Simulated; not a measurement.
Calculated with an electronic-structure code: Mg2Sn, settings compared

Input:

```yaml
crystal:
  lattice:
    - [0.0, 3.412849, 3.412849]
    - [3.412849, 0.0, 3.412849]
    - [3.412849, 3.412849, 0.0]
  atoms:
    - { symbol: Sn, position: [0.0, 0.0, 0.0] }
    - { symbol: Mg, position: [0.25, 0.25, 0.25] }
    - { symbol: Mg, position: [0.75, 0.75, 0.75] }
  symmetry: { tolerance: 0.0003 }
kpoints:
  mp_grid: { grid: [5, 5, 5], shift: [0, 0, 0] }
magnetization:
  spin_polarized: false
scf:
  occupations: { method: fermi_dirac }
hamiltonian:
  pseudopotentials: { kind: paw }
  xc: r2scan
basis:
  ecutwfc: 500
output:
  forces: true
  stress: true
  eigenvalues: true
  write_density: true
  write_potential: true
  elf: true
  volumetric_format: npy
relax:
  max_steps: 40
  cell: {}
```

Run with:

```bash
dft run input.yaml --threads 1 --pin off --max-ram 2560MiB --backend cpu --events-out ev --progress --plain --runs-dir out
```

Origin of the cell: a database entry, scaled a little.

The smearing width isn't typed, so it takes its default of 0.1 eV.

Output of this run (shortened):

```
SCF iter   1: F=—  HF=-9892.148685 eV  Δρ=5.74e-3  dr2=1.01e-2  dr2_τ=5.20e-3
SCF iter   2: F=—  HF=-9892.173263 eV  Δρ=2.52e-3  dr2=3.74e-3  dr2_τ=7.42e-5
SCF iter   3: F=—  HF=-9892.173824 eV  Δρ=5.77e-4  dr2=3.53e-4  dr2_τ=9.14e-6
SCF iter   4: F=—  HF=-9892.173845 eV  Δρ=2.28e-4  dr2=4.63e-5  dr2_τ=4.57e-7
SCF iter   5: F=—  HF=-9892.173843 eV  Δρ=2.05e-5  dr2=3.75e-7  dr2_τ=3.79e-8
SCF iter   6: F=-9892.173843 eV  HF=-9892.173843 eV  Δρ=4.43e-6  dr2=9.29e-9  dr2_τ=5.76e-10
relax step   1: F+E_penalty+E_count = -9892.173843 eV  Δ(F+E_penalty+E_count) = +0.000e0 eV  max|allowed force component| = 2.159e-17 eV/Å  Δτ_max = 0.0000 Å  P = -1.252 GPa  Ω = 79.503 Å³  ( […]
relax step   2: F+E_penalty+E_count = -9892.182979 eV  Δ(F+E_penalty+E_count) = -9.136e-3 eV  max|allowed force component| = 6.399e-17 eV/Å  Δτ_max = 0.0000 Å  P = +0.182 GPa  Ω = 76.938 Å³ […]
relax step   3: F+E_penalty+E_count = -9892.183118 eV  Δ(F+E_penalty+E_count) = -1.395e-4 eV  max|allowed force component| = 5.551e-17 eV/Å  Δτ_max = 0.0000 Å  P = -0.009 GPa  Ω = 77.255 Å³ […]
relax step   4: F+E_penalty+E_count = -9892.182906 eV  Δ(F+E_penalty+E_count) = +2.123e-4 eV  max|allowed force component| = 4.934e-17 eV/Å  Δτ_max = 0.0000 Å  P = -0.008 GPa  Ω = 77.255 Å³  stress off target by 7.68e-3 GPa […]
SCF 4 converged in 4 iterations: F = -9892.182906 eV  dr2 = 1.20e-11
basis re-selected at this cell: Δ(F+E_penalty+E_count) = +2.123e-4 eV, ΔP = +0.001 GPa vs the last step (what re-selecting the basis moved, of the pressure what is left beyond the Pulay corre […]
SCF converged after 4 iterations
Free energy (F): -9892.182906 eV
Harris-Foulkes:  -9892.182906 eV  (|F-HF|=7.28e-11)
Internal energy: -9892.174172 eV  (E = F + TS)
E sigma→0 (E₀):  -9892.178539 eV
Entropy (-TS):   -0.008734 eV (-2.911 meV/atom)
Fermi energy:    7.060831 eV
--- Per-component energies (eV) ---
  E_band       = -863.910001
  E_kinetic    = 338.281480
  E_local      = -4392.248340  (includes V_loc(G=0)·N_el)
  E_nonlocal   = 159.045717
  E_hartree    = 1828.665020
  E_xc         = -428.071576
  E_vxc        = -182.334909  (∫ρ·V_xc dr)
  E_paw        = -4754.662863  (= ΣΔE_a)
  E_vpaw       = -455.750895  (= ΣTr[D̂ρ^β])
  E_aug_tail   = -0.000003  (compensation charges beyond the density's cutoff)
  E_vtau       = 11.767073  (kinetic-family band-sum trace: ∫τ·v_τ [+ j·A + Jᵃ·Aᵃ] dr)
  E_ewald      = -2643.866509
  E_core_change = 0.682904  (= ΣΔE_core)
  E_smearing   = -0.008734  (= −TS)
  Σ components = -9892.182906   (vs F -9892.182906, Δ=0.00e0)
--- Forces (eV/Å), atoms counted from 1 ---
  atom   1  Sn     0.000000     0.000000     0.000000
  atom   2  Mg    -0.000000     0.000000     0.000000
  atom   3  Mg    -0.000000     0.000000    -0.000000
  max |Σ_I F_I| component: 1.02e-16 eV/Å
--- Stress (GPa, compression-positive) ---
       -0.007684      -0.000000      -0.000000
       -0.000000      -0.007684      -0.000000
       -0.000000       0.000000      -0.007684
  P = ⅓ Tr σ = -0.0077 GPa (-0.077 kbar)
--- Relaxed structure (3 steps of the walk, 3 accepted, 1 SCFs on fresh bases) ---
  F+E_penalty+E_count = -9892.182906 eV   max|allowed force component| = 4.934e-17 eV/Å   (the final SCF, on the basis selected at the relaxed cell)
  cell:  # Å, volume = 77.2549 Å³
    - [0.0, 3.380379, 3.380379]
    - [3.380379, 0.0, 3.380379]
    - [3.380379, 3.380379, 0.0]
  atoms:
    - { symbol: Sn, position: [0.0, 0.0, 0.0] }
    - { symbol: Mg, position: [0.250000, 0.250000, 0.250000] }
    - { symbol: Mg, position: [0.750000, 0.750000, 0.750000] }
```

The same input was run again with these changes:

1. `scf.occupations.method` fermi_dirac → cold; `scf.occupations.width` default → 0.15; `kpoints.mp_grid.grid` [5, 5, 5] → [4, 4, 4]
2. `accuracy` default → medium
3. `kpoints.mp_grid.shift` [0, 0, 0] → [0.5, 0.5, 0.5]
4. `kpoints.mp_grid.kspacing` default → 0.3; `scf.max_iter` default → 50

| run | end | SCF iterations | volume (Å³/atom) | max force component (eV/Å) | gap on mesh (eV) | moment (μB) | ΔE(σ→0) (meV/atom) |
| --- | --- | --- | --- | --- | --- | --- | --- |
| base | converged | 19 | 25.75 | 0.000 | – | – | 0 |
| 1 | converged | 19 | 25.74 | 0.000 | – | – | 35.03 |
| 2 | converged | 19 | 25.75 | 0.000 | – | – | 0.00 |
| 3 | converged | 19 | 25.77 | 0.000 | 0.53 | – | -19.50 |
| 4 | input refused | 0 | – | – | – | – | – |

Energies are compared only where functional, datasets, charge and starting cell are the same.

Not properties of the system: run 1 (too coarse or loose: `kpoints.mp_grid.grid` = [4, 4, 4]).

Caveats of the base run: the k mesh is coarse if the cell is a metal; the relaxation held the start's symmetry, so the end may be a saddle point.

Run 3: the k mesh keeps only part of the crystal's symmetry.

The base run ran for 14 s on 1 thread of Arm Neoverse V1 (shared host), peak memory 0.52 GiB, from the program's own first density.
